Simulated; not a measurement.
The calculation used an electronic-structure code, DFT PBE, scalar-relativistic, plane waves, PAW.

Plane waves to 420 eV, a k mesh through Γ of 10×10×10 on the computed 4-atom cell and Gaussian smearing (0.10 eV); no spin polarisation.

Structure with the computed forces (eV/Å) in the last three columns:

```xyz
4
Lattice="3.8334 -0.0156 0.0108 -0.0156 3.7721 0.0393 0.0108 0.0393 3.8012" Properties=species:S:1:pos:R:3:forces:R:3 pbc="T T T" pressure_GPa=35.07
Sc    0.0021    0.0019    0.0064   -0.2190    0.1720   -0.0920
Ir    0.0172    1.9245    1.8955   -0.4900   -0.5140    0.4300
Ir    1.8862    1.8796    0.0150    0.5280   -0.2330    0.2160
Ir    1.9231   -0.0103    1.9344    0.1810    0.5750   -0.5540
```

Stress tensor (GPa, compression positive):

```
33.32  2.20 -1.43
 2.20 36.63 -5.65
-1.43 -5.65 35.25
```

Spin–orbit coupling is left out, which can shift energies with elements as heavy as these. Spin polarisation was left out, and a magnetic state may lie lower.

Timing: the PBE single point behind this (4 atoms in its input) took 2 min on one thread (processor not recorded). Command: `dft run input.yaml --threads 1 --pin off --max-ram 1331MiB --backend cpu --events-out ev --progress --plain --runs-dir out`. The program was a development build.
